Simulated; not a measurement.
Sc3InC: convergence with k mesh

Input of the first run (k mesh 2 × 2 × 2); the others differ in this setting and in those tied to it:

The input input.yaml:

```yaml
crystal:
  lattice:
    - [4.55062037, 0.0, 0.0]
    - [0.0, 4.55062037, 0.0]
    - [0.0, 0.0, 4.55062037]
  atoms:
    - { symbol: In, position: [0.002681, -0.002237, 0.00571] }
    - { symbol: Sc, position: [0.494872, 0.494779, -0.012032] }
    - { symbol: Sc, position: [0.00301, 0.514256, 0.496432] }
    - { symbol: Sc, position: [0.503053, -0.006441, 0.490861] }
    - { symbol: C, position: [0.485559, 0.494367, 0.50204] }
hamiltonian:
  xc: pbesol
  pseudopotentials: { kind: paw }
kpoints:
  mp_grid: { grid: [2, 2, 2] }
scf:
  occupations: { method: gaussian, width: 0.05 }
output:
  forces: true
  stress: true
  eigenvalues: true
```

Potentials or basis: built-in PAW.

Command:

```sh
$ dft run input.yaml --threads 2 --pin off --max-ram 5632MiB --backend cpu --events-out ev --progress --plain --runs-dir out
```

The cell isn't the ideal one: atoms moved at random, drawn with an rms of 0.05 Å.

The cell comes from a database or a generator and needn't be the stable form of this composition.

Hardware: 2 threads of Arm Neoverse V1 (shared host).

Question: The values tried are 2 × 2 × 2, 3 × 3 × 3, 4 × 4 × 4, 5 × 5 × 5, 7 × 7 × 7, 8 × 8 × 8, 10 × 10 × 10, loosest first. From which on does the pressure stay within 0.1 GPa of the tightest run that finished?

Answer: From 3 × 3 × 3 on.

| k mesh | energy less the tightest run, at zero smearing (meV/atom) | pressure (GPa) | largest force (eV/Å) | SCF cycles | CPU time (s) | peak memory (GiB) |
| --- | --- | --- | --- | --- | --- | --- |
| 2 × 2 × 2 | 87.87 | -2.41 | 0.561 | 8 | 2.5 | 0.35 |
| 3 × 3 × 3 | 2.57 | -2.88 | 0.672 | 7 | 5.5 | 0.33 |
| 4 × 4 × 4 | 3.03 | -2.88 | 0.689 | 7 | 10 | 0.36 |
| 5 × 5 × 5 | 1.64 | -2.88 | 0.670 | 7 | 19 | 0.42 |
| 7 × 7 × 7 | 0.14 | -2.89 | 0.646 | 7 | 51 | 0.61 |
| 8 × 8 × 8 | 0.04 | -2.89 | 0.649 | 7 | 75 | 0.77 |
| 10 × 10 × 10 | 0.00 | -2.89 | 0.649 | 7 | 150 | 1.2 |

Against the tightest run, the energy stays within 1 meV/atom from 7 × 7 × 7 on; the largest force stays within 0.005 eV/Å from 7 × 7 × 7 on. Meshes of other sizes hit other points, so gaps and Fermi surfaces needn't settle smoothly. The tightest run that finished is the yardstick and may itself not be fully converged.

Caveat, for the tightest run too: the PAW data sets come from PBE, with cores solved anew for the run's functional, which leaves a small shift of forces and pressure.
